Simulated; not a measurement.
# Be2Ag: further runs on the relaxed cell

The task here is to estimate one member of a computed series from the others.

Computed with an electronic-structure code (DFT PBE, scalar-relativistic, plane waves, PAW, unless a step's input says otherwise).

2 further runs of the same task are left out: 2 set aside as unsound or not needed.

### The structure to begin with

Symmetry: Fd-3m, No. 227, cubic system. Conventional cell: a = 6.408 Å, b = 6.408 Å, c = 6.408 Å, α = 90.00°, β = 90.00°, γ = 90.00°. Around Be (site symmetry -3m) lie 6 Be at 2.27 Å. Ag (site symmetry -43m) has 12 Be at 2.66 Å and 4 Ag at 2.77 Å as nearest neighbours.

As a file:

```xyz
6
Lattice="0.0000 3.2041 3.2041 3.2041 0.0000 3.2041 3.2041 3.2041 0.0000" Properties=species:S:1:pos:R:3 pbc="T T T"
Be    0.8010    0.8010    0.8010
Be    0.8010    2.4031    2.4031
Be    2.4031    2.4031    0.8010
Be    2.4031    0.8010    2.4031
Ag    3.2041    3.2041    3.2041
Ag    4.8062    4.8062    4.8062
```

This cell was relaxed beforehand with the same method: volume 10.96 Å³/atom, gap on the mesh none (metal).

The first run:

input.yaml

```yaml
crystal:
  lattice:
    - [0.0, 3.2041039502, 3.2041039502]
    - [3.2041039502, 0.0, 3.2041039502]
    - [3.2041039502, 3.2041039502, 0.0]
  atoms:
    - { symbol: Be, position: [0.125, 0.125, 0.125] }
    - { symbol: Be, position: [0.625, 0.125, 0.125] }
    - { symbol: Be, position: [0.125, 0.125, 0.625] }
    - { symbol: Be, position: [0.125, 0.625, 0.125] }
    - { symbol: Ag, position: [0.5, 0.5, 0.5] }
    - { symbol: Ag, position: [0.75, 0.75, 0.75] }
basis:
  ecutwfc: 420
kpoints:
  mp_grid: { grid: [10, 10, 10] }
  band_path:
    path:
      - [[0.0, 0.0, 0.0], [0.5, 0.0, 0.5], [0.625, 0.25, 0.625]]
      - [[0.375, 0.375, 0.75], [0.0, 0.0, 0.0], [0.5, 0.5, 0.5], [0.5, 0.25, 0.75], [0.5, 0.0, 0.5]]
    npoints: 14
hamiltonian:
  xc: pbe
scf:
  occupations: { method: gaussian, width: 0.1 }
  n_extra_bands: 15
output:
  forces: true
  stress: true
  eigenvalues: true
  populations: true
  dos: { projected: true, de: 0.02, nscf_kmesh: { grid: [15, 15, 15] } }
  bader: true
```

Run with:

```bash
dft run input.yaml --threads 1 --pin off --max-ram 2560MiB --backend cpu --events-out ev --progress --plain --runs-dir out
```

Among the steps run: Bands, states and charges; The same geometry with r2SCAN; The same geometry with PBE with spin-orbit coupling; Level of theory: PBEsol.

One of the session's tables, all rows but one given; the rest of the session is left out.

```
                       level  pressure (GPa)
                         PBE             0.0
                      r2SCAN            -1.7
PBE with spin-orbit coupling               ?
                      PBEsol            -4.1
```

Estimate the missing values for PBE with spin-orbit coupling.

The run gave: pressure (GPa): -0.1. In the column «pressure (GPa)» it lies between r2SCAN (-1.7) and PBE (0.0).

All at the geometry relaxed with the first.

Wall time of the runs with 6 atoms in the input, where recorded: PBE cell relaxation, 15 s; PBE single point with spin-orbit coupling, 1.7 min; r2SCAN single point, 2.3 min; PBEsol single point, 2.5 min; PBE single point, 2.9 min. They ran on one thread of Arm Neoverse V1. Each time covers all that its run computed. The hosts were shared, so the times are rough. The program was a development build.
